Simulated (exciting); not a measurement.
# TiFe (Pm-3m) in exciting: a series of runs

Aim: see how the results for TiFe move with the level of theory and the settings. Levels: PBEsol+D2, PBEsol (libxc)+D2. Tasks: density of states, band structure.

Everything below comes from runs of exciting sodium. Logs are shortened: lines on timing, memory, paths and dates and some standing lists are left out, and cuts for length are marked.

### 1 Starting point

It takes space group Pm-3m (No. 221, cubic). Conventional cell: a = 2.976 Å, b = 2.976 Å, c = 2.976 Å, α = 90.00°, β = 90.00°, γ = 90.00°. Fe (site symmetry m-3m) is surrounded by 8 Ti at 2.58 Å. Ti (site symmetry m-3m) is surrounded by 8 Fe at 2.58 Å.

### 2 Density of states, PBEsol+D2, collinear spin, antiferromagnetic start

File input.xml:

```xml
<input>
  <title>TiFe</title>
  <structure speciespath="./" tshift="false">
    <crystal scale="5.6238249469">
      <basevect>0.999999999998 0.000000000000 0.000000000000</basevect>
      <basevect>0.000000000000 0.999999999998 0.000000000000</basevect>
      <basevect>0.000000000000 0.000000000000 0.999999999998</basevect>
    </crystal>
    <species speciesfile="Fe.xml" rmt="2">
      <atom coord="0.000000000000 0.000000000000 0.000000000000" bfcmt="0 0 -8"/>
    </species>
    <species speciesfile="Ti.xml" rmt="2">
      <atom coord="0.500000000000 0.500000000000 0.500000000000" bfcmt="0 0 8"/>
    </species>
  </structure>
  <groundstate do="fromscratch" ngridk="9 9 9" rgkmax="8" gmaxvr="14" lmaxapw="10" lmaxmat="10" lmaxvr="8" xctype="GGA_PBE_SOL" stype="Fermi Dirac" swidth="0.00036749" nempty="28" ValenceRelativity="iora*" epsengy="1e-05" epspot="1e-05" maxscl="90" outputlevel="normal">
    <spin reducebf="0.5"/>
  </groundstate>
  <properties>
    <dos nwdos="400" winddos="-0.3 0.3" inttype="tetra" ngrdos="100" nsmdos="0" lmirep="true"/>
    <DFTD2/>
  </properties>
</input>
```

Potentials or basis: all-electron LAPW+lo, shipped species files, valence relativity iora*.

The run is started by

```sh
> OMP_NUM_THREADS=1 exciting_smp
```

INFO.OUT:

```text
================================================================================
EXCITING SODIUM started
[... 10 lines left out ...]

 Lattice vectors (cartesian) :
      5.6238249469      0.0000000000      0.0000000000
      0.0000000000      5.6238249469      0.0000000000
      0.0000000000      0.0000000000      5.6238249469

 Reciprocal lattice vectors (cartesian) :
      1.1172441117      0.0000000000      0.0000000000
      0.0000000000      1.1172441117      0.0000000000
      0.0000000000      0.0000000000      1.1172441117

 Unit cell volume                           :     177.8670006790
 Brillouin zone volume                      :       1.3945825392

 Species :    1 (Fe)
     parameters loaded from                 :    Fe.xml
     name                                   :    iron
     nuclear charge                         :     -26.00000000
     electronic charge                      :      26.00000000
     atomic mass                            :  101799.20740000
     muffin-tin radius                      :       2.00000000
     # of radial points in muffin-tin       :     350

     atomic positions (lattice) :
       1 :   0.00000000  0.00000000  0.00000000

     magnetic fields (cartesian) :
       1 :   0.00000000  0.00000000 -8.00000000

 Species :    2 (Ti)
     parameters loaded from                 :    Ti.xml
     name                                   :    titanium
     nuclear charge                         :     -22.00000000
     electronic charge                      :      22.00000000
     atomic mass                            :   87256.20311000
     muffin-tin radius                      :       2.00000000
     # of radial points in muffin-tin       :     350

     atomic positions (lattice) :
       1 :   0.50000000  0.50000000  0.50000000

     magnetic fields (cartesian) :
       1 :   0.00000000  0.00000000  8.00000000

 Total number of atoms per unit cell        :       2

 Spin treatment                             :    spin-polarised
 Global magnetic field (cartesian) :        0.00000000   0.00000000   0.00000000
 collinear magnetisation in z-direction

 Number of Bravais lattice symmetries       :      48
 Number of crystal symmetries               :      48

 k-point grid                               :       9    9    9
 Total number of k-points                   :      35
 k-point set is reduced with crystal symmetries

 R^MT_min * |G+k|_max (rgkmax)              :       8.00000000
 Species with R^MT_min                      :       1 (Fe)
 Maximum |G+k| for APW functions            :       4.00000000
 Maximum |G| for potential and density      :      14.00000000

 G-vector grid sizes                        :      27    27    27
 Total number of G-vectors                  :    8289

 Maximum angular momentum used for
     APW functions                          :      10
     computing H and O matrix elements      :      10
     potential and density                  :       8
     inner part of muffin-tin               :       2

 Total nuclear charge                       :     -48.00000000
 Total electronic charge                    :      48.00000000
 Total core charge                          :      20.00000000
 Total valence charge                       :      28.00000000

 Number of empty states                     :      28
 Total number of valence states             :      86

 Maximum Hamiltonian size                   :     224
 Maximum number of plane-waves              :     198
 Total number of local-orbitals             :      26

 Exchange-correlation type                  :      22
     PBEsol, Phys. Rev. Lett. 100, 136406 (2008)
     Generalised gradient approximation (GGA)

 Smearing scheme                            :    Fermi-Dirac
 Smearing width                             :       0.00036749

 Using multisecant Broyden potential mixing
[... 16 lines left out ...]
+ SCF iteration number :    1                                                  +
++++++++++++++++++++++++++++++++++++++++++++++++++++++++++++++++++++++++++++++++
 Total energy                               :     -2124.58140917
 _______________________________________________________________
 Fermi energy                               :         0.39781625
 Kinetic energy                             :      2149.19246237
 Coulomb energy                             :     -4177.73827269
 Exchange energy                            :       -93.55224098
 Correlation energy                         :        -2.48335787
 No external B-field energy in total energy

 DOS at Fermi energy (states/Ha/cell)       :        22.13895252

 Electron charges :
     core                                   :        20.00000000
     core leakage                           :         0.00000006
     valence                                :        28.00000000
     interstitial                           :         4.29618298
     charge in muffin-tin spheres :
                  atom     1    Fe          :        24.71856484
                  atom     2    Ti          :        18.98525219
     total charge in muffin-tins            :        43.70381702
     total charge                           :        48.00000000

 Moments :
     interstitial                           :        -0.28908919
     moment in muffin-tin spheres :
                  atom     1    Fe          :         0.82600095
                  atom     2    Ti          :        -0.40606082
     total moment in muffin-tins            :         0.41994013
     total moment                           :         0.13085094

++++++++++++++++++++++++++++++++++++++++++++++++++++++++++++++++++++++++++++++++
+ SCF iteration number :    2                                                  +
++++++++++++++++++++++++++++++++++++++++++++++++++++++++++++++++++++++++++++++++
 Total energy                               :     -2104.77070204
 _______________________________________________________________
 Fermi energy                               :         0.42471377
 Kinetic energy                             :      2157.42511728
 Coulomb energy                             :     -4167.21491595
 Exchange energy                            :       -92.50381043
 Correlation energy                         :        -2.47709294
 No external B-field energy in total energy

 DOS at Fermi energy (states/Ha/cell)       :        37.78978450

 Electron charges :
     core                                   :        20.00000000
     core leakage                           :         0.00000006
     valence                                :        28.00000000
     interstitial                           :         4.99767931
     charge in muffin-tin spheres :
                  atom     1    Fe          :        22.31921293
                  atom     2    Ti          :        20.68310776
     total charge in muffin-tins            :        43.00232069
     total charge                           :        48.00000000

 Moments :
     interstitial                           :        -0.10184305
     moment in muffin-tin spheres :
                  atom     1    Fe          :         0.88337298
                  atom     2    Ti          :        -0.60298168
     total moment in muffin-tins            :         0.28039130
     total moment                           :         0.17854825

 RMS change in effective potential (target) :  0.335186      ( 0.100000E-04)
 Absolute change in total energy   (target) :   19.8107      ( 0.100000E-04)
 Charge distance                   (target) :  0.101436      ( 0.100000E-04)
[... 766 lines left out ...]
 Moments :
     interstitial                           :        -0.00000234
     moment in muffin-tin spheres :
                  atom     1    Fe          :         0.00000432
                  atom     2    Ti          :        -0.00000377
     total moment in muffin-tins            :         0.00000056
     total moment                           :        -0.00000179

 RMS change in effective potential (target) :  0.781074E-08  ( 0.100000E-04)
 Absolute change in total energy   (target) :  0.341961E-07  ( 0.100000E-04)
 Charge distance                   (target) :  0.413573E-08  ( 0.100000E-04)

++++++++++++++++++++++++++++++++++++++++++++++++++++++++++++++++++++++++++++++++
+ SCF iteration number :   24                                                  +
++++++++++++++++++++++++++++++++++++++++++++++++++++++++++++++++++++++++++++++++
 Total energy                               :     -2124.54415291
 _______________________________________________________________
 Fermi energy                               :         0.38206366
 Kinetic energy                             :      2149.42339971
 Coulomb energy                             :     -4178.01862874
 Exchange energy                            :       -93.46502424
 Correlation energy                         :        -2.48389963
 No external B-field energy in total energy

 DOS at Fermi energy (states/Ha/cell)       :        51.93645784

 Electron charges :
     core                                   :        20.00000000
     core leakage                           :         0.00000006
     valence                                :        28.00000000
     interstitial                           :         4.34115277
     charge in muffin-tin spheres :
                  atom     1    Fe          :        24.14735629
                  atom     2    Ti          :        19.51149094
     total charge in muffin-tins            :        43.65884723
     total charge                           :        48.00000000

 Moments :
     interstitial                           :        -0.00000141
     moment in muffin-tin spheres :
                  atom     1    Fe          :         0.00000264
                  atom     2    Ti          :        -0.00000228
     total moment in muffin-tins            :         0.00000036
     total moment                           :        -0.00000105

 RMS change in effective potential (target) :  0.278443E-07  ( 0.100000E-04)
 Absolute change in total energy   (target) :  0.359219E-05  ( 0.100000E-04)
 Charge distance                   (target) :  0.132348E-07  ( 0.100000E-04)

++++++++++++++++++++++++++++++++++++++++++++++++++++++++++++++++++++++++++++++++
| Convergency criteria checked for the last 2 iterations                       +
| Convergence targets achieved. Performing final SCF iteration                 +
++++++++++++++++++++++++++++++++++++++++++++++++++++++++++++++++++++++++++++++++
 Total energy                               :     -2124.54415541
 _______________________________________________________________
 Fermi energy                               :         0.38206366
 Kinetic energy                             :      2149.42339882
 Coulomb energy                             :     -4178.01863020
 Exchange energy                            :       -93.46502440
 Correlation energy                         :        -2.48389963
 No external B-field energy in total energy

 DOS at Fermi energy (states/Ha/cell)       :        51.93658289

 Electron charges :
     core                                   :        20.00000000
     core leakage                           :         0.00000006
     valence                                :        28.00000000
     interstitial                           :         4.34115262
     charge in muffin-tin spheres :
                  atom     1    Fe          :        24.14735634
                  atom     2    Ti          :        19.51149104
     total charge in muffin-tins            :        43.65884738
     total charge                           :        48.00000000

 Moments :
     interstitial                           :        -0.00000134
     moment in muffin-tin spheres :
                  atom     1    Fe          :         0.00000226
                  atom     2    Ti          :        -0.00000221
     total moment in muffin-tins            :         0.00000005
     total moment                           :        -0.00000129

++++++++++++++++++++++++++++++++++++++++++++++++++++++++++++++++++++++++++++++++
[... 12 lines left out ...]
| EXCITING SODIUM stopped                                                      =
================================================================================
```

Run time: 2.8 min. Hardware: 1 thread of Intel Xeon Platinum 8488C (Sapphire Rapids), shared host; peak memory 0.16 GiB.

What came out:

- Band gap on the k mesh: none (metal or under the smearing width)
- Net moment: 0.00 μB per cell
- All electrons inside the program's atomic spheres: Fe 24.15; Ti 19.51 (radii Fe 2.0, Ti 2.0 bohr)
- Dispersion energy per atom: -0.381 eV

States per cell in windows of 1 eV (zero at the Fermi level; states under -8 eV left out):
```tsv
from (eV)	up	down	Fe1 d down	Fe1 d	Ti2 d	Ti2 d down	Fe1 p	Fe1 p down
-8.0	0.01	0.01	0.00	0.00	0.00	0.00	0.00	0.00
-7.0	0.07	0.07	0.00	0.00	0.00	0.00	0.00	0.00
-6.0	0.13	0.13	0.00	0.00	0.00	0.00	0.00	0.00
-5.0	0.26	0.26	0.02	0.02	0.01	0.01	0.01	0.01
-4.0	0.92	0.92	0.26	0.26	0.14	0.14	0.02	0.02
-3.0	1.34	1.34	0.65	0.65	0.19	0.19	0.02	0.02
-2.0	2.56	2.56	1.52	1.52	0.34	0.34	0.04	0.04
-1.0	0.71	0.71	0.43	0.43	0.07	0.07	0.02	0.02
0.0	1.27	1.27	0.63	0.63	0.36	0.36	0.02	0.02
1.0	1.79	1.79	0.48	0.48	0.89	0.89	0.03	0.03
2.0	1.18	1.18	0.21	0.21	0.80	0.80	0.01	0.01
3.0	0.59	0.59	0.10	0.10	0.39	0.39	0.01	0.01
4.0	0.42	0.42	0.04	0.04	0.24	0.24	0.02	0.02
5.0	0.32	0.32	0.03	0.03	0.14	0.14	0.02	0.02
6.0	0.22	0.22	0.03	0.03	0.08	0.08	0.02	0.02
7.0	0.14	0.14	0.01	0.01	0.04	0.04	0.01	0.01
```

Caveat: the starting moments collapsed, and a magnetic state may lie lower; the dispersion energy is computed afterwards and isn't part of the total energy.

### 3 Band structure, PBEsol (libxc)+D2, collinear spin, antiferromagnetic start

File input.xml:

```xml
<input>
  <title>TiFe</title>
  <structure speciespath="./" tshift="false">
    <crystal scale="1">
      <basevect>5.623824946886 0.000000000000 0.000000000000</basevect>
      <basevect>0.000000000000 5.623824946886 0.000000000000</basevect>
      <basevect>0.000000000000 0.000000000000 5.623824946886</basevect>
    </crystal>
    <species speciesfile="Fe.xml" rmt="2">
      <atom coord="0.000000000000 0.000000000000 0.000000000000" bfcmt="0 0 -8"/>
    </species>
    <species speciesfile="Ti.xml" rmt="2">
      <atom coord="0.500000000000 0.500000000000 0.500000000000" bfcmt="0 0 8"/>
    </species>
  </structure>
  <groundstate do="fromscratch" ngridk="9 9 9" rgkmax="8" gmaxvr="14" lmaxapw="10" lmaxmat="10" lmaxvr="8" stype="Gaussian" swidth="0.00183747" nempty="28" ValenceRelativity="iora*" epsengy="1e-05" epspot="1e-05" maxscl="90" outputlevel="normal">
    <libxc exchange="XC_GGA_X_PBE_SOL" correlation="XC_GGA_C_PBE_SOL"/>
    <spin reducebf="0.5"/>
  </groundstate>
  <properties>
    <bandstructure>
      <plot1d>
        <path steps="60">
          <point coord="0 0 0" label="G"/>
          <point coord="0 0.5 0" label="X"/>
          <point coord="0.5 0.5 0" label="M"/>
          <point coord="0 0 0" label="G"/>
          <point coord="0.5 0.5 0.5" label="R"/>
          <point coord="0 0.5 0" label="X" breakafter="true"/>
          <point coord="0.5 0.5 0" label="M"/>
          <point coord="0.5 0.5 0.5" label="R"/>
        </path>
      </plot1d>
    </bandstructure>
    <dos nwdos="300" winddos="-0.6 0.5" inttype="tetra" ngrdos="100" nsmdos="2"/>
    <chargedensityplot>
      <plot3d>
        <box grid="15 15 15">
          <origin coord="0 0 0"/>
          <point coord="1 0 0"/>
          <point coord="0 1 0"/>
          <point coord="0 0 1"/>
        </box>
      </plot3d>
    </chargedensityplot>
    <elfplot>
      <plot3d>
        <box grid="15 15 15">
          <origin coord="0 0 0"/>
          <point coord="1 0 0"/>
          <point coord="0 1 0"/>
          <point coord="0 0 1"/>
        </box>
      </plot3d>
    </elfplot>
    <exccplot>
      <plot3d>
        <box grid="15 15 15">
          <origin coord="0 0 0"/>
          <point coord="1 0 0"/>
          <point coord="0 1 0"/>
          <point coord="0 0 1"/>
        </box>
      </plot3d>
    </exccplot>
    <DFTD2/>
  </properties>
</input>
```

Potentials or basis: all-electron LAPW+lo, shipped species files, valence relativity iora*.

The run is started by

```sh
> OMP_NUM_THREADS=1 exciting_smp
```

Run time: 3 min. Hardware: 1 thread of Intel Xeon Platinum 8488C (Sapphire Rapids), shared host; peak memory 0.16 GiB.

It converged, with:

* Band gap on the k mesh: none (metal or under the smearing width)
* Net moment: 0.00 μB per cell
* All electrons inside the program's atomic spheres: Fe 24.15; Ti 19.51 (radii Fe 2.0, Ti 2.0 bohr)
* Dispersion energy per atom: -0.381 eV

Levels at the corners of the path, in eV from the Fermi level:
Spin up:
| point | band 11 | band 12 | band 13 | band 14 | band 15 | band 16 | band 17 | band 18 |
| --- | --- | --- | --- | --- | --- | --- | --- | --- |
| Γ | -3.58 | -0.90 | -0.90 | -0.90 | 1.31 | 1.31 | 3.20 | 3.20 |
| X | -1.99 | -0.96 | -0.96 | -0.58 | -0.35 | 0.87 | 0.93 | 0.93 |
| M | -2.02 | -2.02 | 0.10 | 0.50 | 1.00 | 1.00 | 1.76 | 3.17 |
| Γ | -3.58 | -0.90 | -0.90 | -0.90 | 1.31 | 1.31 | 3.20 | 3.20 |
| R | -2.02 | -1.81 | -1.81 | -1.81 | 0.13 | 0.13 | 3.48 | 3.48 |
| X | -1.99 | -0.96 | -0.96 | -0.58 | -0.35 | 0.87 | 0.93 | 0.93 |
| M | -2.02 | -2.02 | 0.10 | 0.50 | 1.00 | 1.00 | 1.76 | 3.17 |
| R | -2.02 | -1.81 | -1.81 | -1.81 | 0.13 | 0.13 | 3.48 | 3.48 |
Spin down:
| point | band 10 | band 11 | band 12 | band 13 | band 14 | band 15 | band 16 | band 17 | band 18 | band 19 |
| --- | --- | --- | --- | --- | --- | --- | --- | --- | --- | --- |
| Γ | -3.58 | -3.58 | -0.90 | -0.90 | -0.90 | 1.31 | 1.31 | 3.20 | 3.20 | 3.20 |
| X | -3.49 | -1.99 | -0.96 | -0.96 | -0.58 | -0.35 | 0.87 | 0.93 | 0.93 | 2.52 |
| M | -3.53 | -2.02 | -2.02 | 0.10 | 0.50 | 1.00 | 1.00 | 1.76 | 3.17 | 3.17 |
| Γ | -3.58 | -3.58 | -0.90 | -0.90 | -0.90 | 1.31 | 1.31 | 3.20 | 3.20 | 3.20 |
| R | -2.02 | -2.02 | -1.81 | -1.81 | -1.81 | 0.13 | 0.13 | 3.48 | 3.48 | 8.17 |
| X | -3.49 | -1.99 | -0.96 | -0.96 | -0.58 | -0.35 | 0.87 | 0.93 | 0.93 | 2.52 |
| M | -3.53 | -2.02 | -2.02 | 0.10 | 0.50 | 1.00 | 1.00 | 1.76 | 3.17 | 3.17 |
| R | -2.02 | -2.02 | -1.81 | -1.81 | -1.81 | 0.13 | 0.13 | 3.48 | 3.48 | 8.17 |

States per cell in windows of 1 eV (zero at the Fermi level; states under -8 eV left out):
```tsv
from (eV)	up	down
-8.0	0.01	0.01
-7.0	0.07	0.07
-6.0	0.13	0.13
-5.0	0.30	0.30
-4.0	0.93	0.93
-3.0	1.46	1.46
-2.0	2.44	2.44
-1.0	0.73	0.73
0.0	1.38	1.38
1.0	1.70	1.70
2.0	1.23	1.23
3.0	0.51	0.51
4.0	0.43	0.43
5.0	0.30	0.30
6.0	0.22	0.22
7.0	0.13	0.13
```

Caveat: the starting moments collapsed, and a magnetic state may lie lower; the dispersion energy is computed afterwards and isn't part of the total energy.
